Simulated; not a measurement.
## ThCu₂P₂

**The experiment.** The Crystallography Open Database holds a cell as deposited of trigonal ThCu2P2 (space group P-3m1), temperature not stated (1979): a, c = 4.028, 6.469 Å, 18.18 Å³/atom.

Method: PBE, scalar-relativistic; no spin polarisation; PAW, 420 eV, Γ-centred 8×8×6 mesh, 0.05 eV Gaussian smearing; PAW files: the program's generated set soft_2.

```
Th Cu P
1.0
     4.02290    0.00000    0.00000
    -2.01145    3.48393    0.00000
     0.00000    0.00000    6.49026
Th Cu P
1 2 2
Direct
  0.00000 0.00000 0.00000
  0.33333 0.66667 0.63859
  0.66667 0.33333 0.36141
  0.33333 0.66667 0.26774
  0.66667 0.33333 0.73226
```

The chain of runs began from a cell as deposited in COD, expanded in volume.

The geometry was relaxed with PBE and stays fixed; the gap of the first row includes a band path, the others are on their meshes. A negative pressure means that the level wants a smaller cell.

```
level  k-mesh  gap (eV)  P (GPa)  f electrons (Löwdin)  rough cost (core-min)
  PBE   8×8×6      0.12      0.0                  0.67                      –
```

Q: One more run on this cell gave a gap of 0.09 eV (close to the smearing width), a pressure of -0.1 GPa. Which level was it?
A. r²SCAN (8×8×6, 500 eV)
B. LDA (8×8×6)
C. PBEsol (8×8×6)
D. PBE with spin–orbit coupling (8×8×6)

A: D.

Q: One more run on this cell gave a gap of 0.08 eV (close to the smearing width), a pressure of -7.2 GPa. Which level was it?
A. PBE with spin–orbit coupling (8×8×6)
B. r²SCAN (8×8×6, 500 eV)
C. LDA (8×8×6)
D. PBEsol (8×8×6)

A: C.

The levels offered and not asked for:
```tsv
level	k-mesh	gap (eV)	P (GPa)	f electrons (Löwdin)	rough cost (core-min)
r²SCAN	8×8×6, 500 eV	0.26	-0.8	0.64	0.5
PBEsol	8×8×6	0.07	-4.5	0.66	0.2
```

**Why the levels differ.**

To first order a pressure P at this geometry moves the equilibrium volume by ΔV/V ≈ P/B0, with B0 = 112 GPa from PBE's equation of state: r²SCAN −0.76/112.0 = −0.7 %, about 18.1 Å³/atom; PBEsol −4.52/112.0 = −4.0 %, about 17.5 Å³/atom; LDA −7.15/112.0 = −6.4 %, about 17.0 Å³/atom (from 18.19). These are estimates, not relaxations, and those over 6 % overshoot where the cell shrinks, since it stiffens.

The database's cell has 18.18 Å³/atom; among these estimates PBE comes closest.

The pressures rise from LDA over PBEsol to PBE. The gradient terms favour an uneven density and so weaken the binding; PBEsol's are smaller than PBE's, and LDA has none.

**Against experiment.** PBE gives 4.023, 6.490 Å and 18.19 Å³/atom, +0.1 % in volume (+0.0 % in length) from the database's cell. Agreement this close is partly luck: the calculation is for a static lattice, the crystal has zero-point motion and thermal expansion, roughly 0.6 to 1.5 % in volume at 300 K (room temperature assumed) by Grüneisen's rule, γ·3k_BT/(B0·V0) with γ of 1 to 2.5.

Gaps under 0.15 eV aren't resolved from a metal at this smearing.

Pressures are a third of the stress tensor's trace; costs are rough, on shared cores (Arm Neoverse V2).

The formal count Th⁴⁺(Cu⁺)₂(P³⁻)₂ is closed-shell, with filled Cu 3d and P 3p states and no P–P bond needed to balance the charge. A small gap is therefore chemically reasonable, probably between P 3p states mixed with Cu 3d and empty states largely of Th 6d character. The Löwdin f population of 0.67 doesn't contradict tetravalent thorium: it more likely reflects covalent mixing of Th 5f with P 3p, and overlap in the projection, than a localised 5f electron.

Spin–orbit coupling hardly alters the pressure, as expected when the 5f shell is formally empty and bonding rests on the lighter atoms' valence states and Th 6d. Only r²SCAN gives a clearly open gap, 0.26 eV. Since semilocal functionals usually underestimate gaps, this suggests a narrow-gap semiconductor rather than a semimetal, but doesn't establish one. The r²SCAN value is itself an upper bound for that functional at this geometry, because a mesh can miss the band extrema.
